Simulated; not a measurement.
## InP: from supercell energies to defect levels (N on the P site)

Theory: DFT PBE, scalar-relativistic, plane waves, PAW. Run with 420 eV cutoff, 2×2×2 k-mesh, shifted by half a step, Gaussian smearing of 0.02 eV, collinear spin in charge +1, -1 alone.

Host crystal, relaxed:

```
In P
1.0
     0.00000    2.97989    2.97989
     2.97989    0.00000    2.97989
     2.97989    2.97989    0.00000
In P
1 1
Direct
  0.00000 0.00000 0.00000
  0.25000 0.25000 0.25000
```

The N on the P site was set at (0.250, 0.250, 0.250) of the host cell, in a supercell of 32 sites (847 Å³), relaxed at fixed cell in each charge q. The host's Kohn–Sham gap is 0.44 eV and its static dielectric constant 15.1 (mean). For each charge: the supercell's free energy over the neutral one with q electrons exchanged at the valence band top, F(q) − F(0) + qE_v; the image-charge term; and the term that aligns the potential far from the defect with the host's.

```json
{"q": "+1", "F(q) − F(0) + qE_v (eV)": "0.567", "image charge (eV)": "0.146", "alignment (eV)": "-0.304"}
{"q": "0", "F(q) − F(0) + qE_v (eV)": "0.000", "image charge (eV)": "0.000", "alignment (eV)": "0.000"}
{"q": "-1", "F(q) − F(0) + qE_v (eV)": "0.988", "image charge (eV)": "0.146", "alignment (eV)": "0.088"}
```

Add the terms and find the levels between neighbouring charges, ε(q/q′) = [A(q′) − A(q)]/(q − q′), with and without the two corrections.

A(q): 0.409 eV for +1, 0.000 eV for 0, 1.221 eV for -1.
```csv
level,corrected (eV over E_v),uncorrected (eV)
(+1/0),-0.41,-0.57
(0/-1),1.22,0.99
```

As a check, a point charge in a simple cubic cell of this volume has q²αe²/(2εL) = 0.143 q² eV (e² = 14.40 eV Å, α = 2.837, L = 9.46 Å); the shape of the real cell can change it somewhat. The term grows as q², so it pushes donor levels down and acceptor levels up. The program doubts the alignment for q = +1, -1, so levels beside it are uncertain by about that term.

Which of these charges is lowest with the Fermi level at the valence band top, at mid-gap and at the conduction band bottom?

The line A(q) + qE_F that lies lowest gives the charge: 0 at E_F = 0.00 eV, 0 at E_F = 0.22 eV, 0 at E_F = 0.44 eV. (+1/0) and (0/-1) fall outside this Kohn–Sham gap, so the change of charge isn't reached within it; the real gap is usually wider and may hold a localised level, while a level that comes from a carrier in the host's bands only marks the band edge and moves with it. In charge +1, -1 the cell has partly filled levels, from a carrier spread over the host's bands, a defect level that the small cell broadens into a band, or a degenerate defect level that the symmetric start can't split, so the levels beside it are doubtful. In charge +1 the extra carrier may sit in the host's bands, sampled away from their edge; a term of -0.41 eV would put the level beside it at that edge (it also undoes corrections that don't apply to a spread carrier) and isn't included above. In charge -1 the extra carrier may sit in the host's bands, sampled away from their edge; a term of -0.78 eV would put the level beside it at that edge (it also undoes corrections that don't apply to a spread carrier) and isn't included above. Charges beyond those computed could lie lower near the band edges.

The neutral defect forms at 1.55 eV with atoms taken from and returned to the elements. What are the formation energies at those three Fermi levels, and what share of sites would hold the defect at 1200 K with E_F at mid-gap, if the host still stood at that temperature?

E_f = E_f(0) + A(q) + qE_F = 1.55, 1.55, 1.55 eV. In the dilute limit the share is exp(−E_f/k_BT) = exp(−1.554/0.1034) = 3.0×10⁻⁷, leaving out degeneracy and vibrational entropy. Both elements stand at their elemental potentials, a limit that the host or competing compounds often put out of reach. The small cell and the narrow Kohn–Sham gap leave errors of tenths of an eV or more, which change the share by orders of magnitude.

Time and hardware: 7 of the runs behind this needed 4 to 39 s of wall time each (median 26 s), on 1 to 4 threads of Arm Neoverse V2 (where recorded). Among them: PBE single point, 11 s on 4 threads; PBE relaxation (3 runs), 26 to 39 s each on 4 threads. Launch command of the longest: `dft run input.yaml --threads 4 --pin off --max-ram 6144MiB --backend cpu --events-out ev --progress --plain --runs-dir out`. This isn't a like-for-like benchmark. Some machines were shared with other jobs. The program was a development build.
